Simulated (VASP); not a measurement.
The system is VSe2.

```
V Se
1.0
     3.35500    0.00000    0.00000
    -1.67750    2.90552    0.00000
     0.00000    0.00000    6.13400
V Se
1 2
Cartesian
  0.0000 0.0000 0.0000
  0.0000 1.9370 1.5335
  1.6775 0.9685 4.6005
```

```yaml
Program: VASP 6.6.1
Task: relaxation of cell and atoms
Functional: PBEsol
Dispersion: D3(BJ)
Potentials_or_basis: VASP PAW PBE potentials, release 64 (V_sv, Se)
Cutoff: 600 eV
k_mesh: 15 × 15 × 8
Occupations: gaussian, width 0.1 eV
Spin: collinear spin, ferromagnetic start
Starting_moments: "[2.0, 0.0, 0.0] μB"
Hubbard_terms: V d U = 3.25 eV
```

At the start: pressure 0.5 GPa; volume 19.93 Å³/atom.

Problem. Where does the relaxation end?

Solution. Over 19 steps the energy falls by 22.2 meV/atom and the volume is 18.72 Å³/atom (-6.1 %); space group P-3m1 (No. 164, to 0.05 Å); moment 1.09 μB per cell.

The path:
| step | energy change (eV) | largest force (eV/Å) | pressure (GPa) | volume (Å³) |
| --- | --- | --- | --- | --- |
| 1 | 0.0000 | 0.3612 | 0.54 | 59.79 |
| 2 | -0.0099 | 0.0930 | -1.29 | 60.38 |
| 3 | -0.0101 | 0.0517 | -1.58 | 60.47 |
| 4 | -0.0179 | 0.0590 | -1.51 | 60.11 |
| 5 | -0.0390 | 0.0792 | -1.23 | 59.01 |
| 6 | -0.0650 | 0.0763 | -0.28 | 56.79 |
| 7 | -0.0652 | 0.0554 | 0.10 | 56.18 |
| 8 | -0.0656 | 0.0660 | -0.06 | 56.43 |
| 9 | -0.0663 | 0.0048 | -0.15 | 56.29 |
| 10 | -0.0664 | 0.0222 | -0.18 | 56.22 |
| 11 | -0.0665 | 0.0118 | 0.22 | 55.99 |
| 12 | -0.0666 | 0.0006 | 0.08 | 56.07 |
| 13 | -0.0666 | 0.0031 | 0.04 | 56.09 |
| 14 | -0.0666 | 0.0072 | 0.02 | 56.10 |
| 15 | -0.0666 | 0.0129 | -0.01 | 56.12 |
| 16 | -0.0666 | 0.0023 | 0.04 | 56.12 |
| 17 | -0.0666 | 0.0022 | 0.03 | 56.12 |
| 18 | -0.0666 | 0.0031 | -0.02 | 56.16 |
| 19 | -0.0666 | 0.0033 | -0.01 | 56.16 |

Final structure:
```
V Se
1.0
     3.38955    0.00000    0.00000
    -1.69478    2.93544    0.00000
     0.00000    0.00000    5.64396
V Se
1 2
Cartesian
  0.0000 0.0000 0.0000
  0.0000 1.9570 1.5282
  1.6948 0.9785 4.1158
```

Caveat: the PAW data sets were made with another functional, which shifts forces and pressure a little.

Timing: the PBEsol+D3(BJ)+U cell relaxation behind this (3 atoms in its input) took 74 min of wall time on one MPI rank of Intel Xeon Platinum 8259CL (Skylake/Cascade Lake). Command: `mpirun -np 1 vasp_std > vasp.out`. The host was shared with other jobs.
